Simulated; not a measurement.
## One structure, 3 elements: ZnCu, ZnAg, ZnAu

Plane-wave DFT with scalar-relativistic PAW potentials, cutoff 500 eV, Γ-centred meshes chosen by cell and gap, Gaussian smearing with energies taken to zero width. Every cell was relaxed (cell and atoms) in a run of its own, within the symmetry of its start. Functional: r2SCAN.

All members share space group Pm-3m and the same sites; only the element on one set of sites changes (Cu, Ag, Au). Members needn't be the stable form of their composition. Energies over the elements, where given, are against the elements' standard states in the same functional (H₂, N₂, O₂ and halogens uncorrected, Hg as a solid). The first member:

Space group Pm-3m (No. 221). a = 2.919 Å, b = 2.919 Å, c = 2.919 Å, α = 90.00°, β = 90.00°, γ = 90.00°
```
atom site symmetry x y z
  Zn    1b m-3m  0.5000  0.5000  0.5000
  Cu    1a m-3m  0.0000  0.0000  0.0000
```

```csv
compound,V (Å³/atom),a (Å),energy over elements (eV/atom)
ZnCu,12.43,2.919,-0.112
ZnAu,15.61,3.149,-0.218
```

Problem. Predict the member with Ag.

Solution. V (Å³/atom) 15.48, a (Å) 3.140, energy over elements (eV/atom) -0.032. Interpolating linearly in period between Cu and Au would give 14.02 Å³/atom (9.4 % too small), with -0.165 eV/atom over the elements. Over the whole series the volume grows at each step down the group; all are metallic on the mesh; binding against the elements is strongest for Au. Au is hardly larger than Ag here (15.61 against 15.48 Å³/atom), as one expects from the lanthanide contraction and relativistic shrinking of 6s.

Spin-orbit coupling is left out, which matters for the bands of heavy elements.

Timing: 7 timed runs behind this took 8 to 66 s of wall time each (median 21 s), on one thread of various Arm Neoverse and Intel Xeon processors (where recorded). Launch command of the longest: `dft run input.yaml --threads 1 --pin off --max-ram 1331MiB --backend cpu --events-out ev --progress --plain --runs-dir out`. Some hosts were shared, and the program was a development build.
